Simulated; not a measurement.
**Sensitivity of the gradients in Tl2MoO4 to the input**

Cell: a computed structure from the Materials Project (it need not be an observed phase), atoms as given.

```cif
data_Tl2MoO4
_symmetry_space_group_name_H-M 'P-3m1'
_symmetry_Int_Tables_number 164
_cell_length_a 6.1820
_cell_length_b 6.1820
_cell_length_c 8.3099
_cell_angle_alpha 90.000
_cell_angle_beta 90.000
_cell_angle_gamma 120.000
loop_
_atom_site_label
_atom_site_type_symbol
_atom_site_symmetry_multiplicity
_atom_site_Wyckoff_symbol
_atom_site_fract_x
_atom_site_fract_y
_atom_site_fract_z
Tl1 Tl 2 d 0.3333 0.6667 0.3198
Tl2 Tl 1 b 0.0000 0.0000 0.5000
Tl4 Tl 1 a 0.0000 0.0000 0.0000
Mo Mo 2 d 0.6667 0.3333 0.1833
O7 O 6 i 0.1784 0.3569 0.7430
O8 O 2 d 0.6667 0.3333 0.9698
```

One atom of each set is listed.

Reference run. All values are calculated (DFT, PBE, plane waves and PAW (field gradients read without the response of the frozen cores, which leaves them typically 4 to 6 % off), scalar-relativistic, 420 eV cutoff, Γ-centred 5×5×3 k-points, Fermi–Dirac smearing 0.02 eV), not measured.

(1) The input is changed as follows: `scf.occupations.method`: fermi_dirac → cold; `scf.occupations.width`: 0.02 → 0.025; `basis.ecutrho_ratio`: not typed → 12; `hamiltonian.xc`: pbe → rpbe. What happens to V_zz (10²¹ V/m²) and η?

Answers

(1) 

```csv
site,V_zz reference,η reference,V_zz changed,η changed
Tl1,-19.94,0.00,-20.0,0.00
Tl2,-8.02,0.00,-8.04,0.00
Tl4,-9.47,0.00,-9.35,0.00
Mo,-1.64,0.00,-1.67,0.00
O7,0.95,0.63,1.15,0.48
O8,3.23,0.00,3.47,0.00
```

The largest change of V_zz is on O8, from 3.23 to 3.47. In per cent, |V_zz| changes by -1 to 0 on Tl, +2 on Mo, +7 to +21 on O (all sites that start above 0.5). SCF iterations: 8 and 9.

On the reference run: The largest force is 0.4 eV/Å, so the atoms aren't at the calculated equilibrium and relaxing them would move these values. Spin–orbit coupling is left out, which by the program's warning shifts gradients at and beside heavy atoms such as Tl by some per cent, and by up to a factor of two.

Of two timed runs behind this (inputs of 14 atoms), the shorter took 6.5 s of wall time and the longer 9 s, on one thread of AMD EPYC 9R45 (Zen 5). Launch command: `dft run input.yaml --threads 1 --pin off --max-ram 3072MiB --backend cpu --events-out ev --progress --plain --runs-dir out`. The hosts were shared, so the times are rough. The program was a development build.
